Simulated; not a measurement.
**57Fe Mössbauer parameters in FeP**

Cell: an entry of the Crystallography Open Database (COD), its atoms then relaxed with PBE in this cell.

Space group Pnma (No. 62); a = 5.1870, b = 3.0930, c = 5.7930 Å.

```
site  Wyckoff  site symmetry       x       y       z
  Fe       4c            .m.  0.0012  0.7500  0.2019
   P       4c            .m.  0.8081  0.7500  0.5683
```

One atom of each set is listed.

Level of theory: DFT, PBE, plane waves and PAW, scalar-relativistic, collinear spin, 420 eV cutoff, Γ-centred 9×15×8 k-points, Fermi–Dirac smearing 0.05 eV. Start moments as typed (μB): 5 on each Fe, none on the rest. The program fits them to the shells of the files, so those used differ somewhat.

Isomer shifts (against α-Fe) follow from the electron density at the nucleus, δ = α(ρ − ρ₀), with α = -0.366 mm s⁻¹ a₀³ and ρ₀ = 14904.00 a₀⁻³ from a line fitted to 10 measured compounds at this level of theory (rms miss 0.11 mm/s). ΔE_Q = ½eQV_zz(1 + η²/3)^½ with Q = 0.160 b for the 14.4 keV state. B_c is the Fermi-contact field along the atom's own moment; orbital and dipolar fields are not included.

**Question.** Where do the absorption lines lie when the magnetic splitting is averaged out (above the ordering temperature, with the gradients of this state)?

**Answer.** Fe (4 atoms a cell): δ = 0.34, |ΔE_Q| = 0.65 mm/s, a doublet at 0.01 and 0.66 mm/s.

At this cell the PBE pressure is -5 GPa, so with PBE the cell would shrink if it were relaxed. The entry's cell may itself be off. Runs of this kind can end above the lowest electronic state. With no gap above 0.1 eV, as in a metal, the gradients converge slowly in k; expect changes of a tenth or more on a denser mesh. With these PAW files V_zz is typically within 2 to 3 % of all-electron values, but misses above 10 % occur on Fe. The run lost most of its start moments on Fe; a state with other moments may lie lower. The magnetic order is the one that the run reached from its start moments, not necessarily the measured one (the real compound may not order at all); the program found signs of a lower order. Semilocal functionals underestimate the core's spin polarisation, so contact fields of ionic iron come out too small in magnitude. On Fe B_c is a small difference of large parts, and can be wrong severalfold and even in sign.

The run behind this (8 atoms in its input) needed 3.1 min of wall time on 4 threads of AMD EPYC 7R43 (Zen 3), with a peak memory of 2.1 GiB. Command: `dft run input.yaml --threads 4 --pin off --max-ram 10240MiB --backend cpu --events-out ev --progress --plain --runs-dir out`. The host was shared, so the time is rough. The program was a development build.
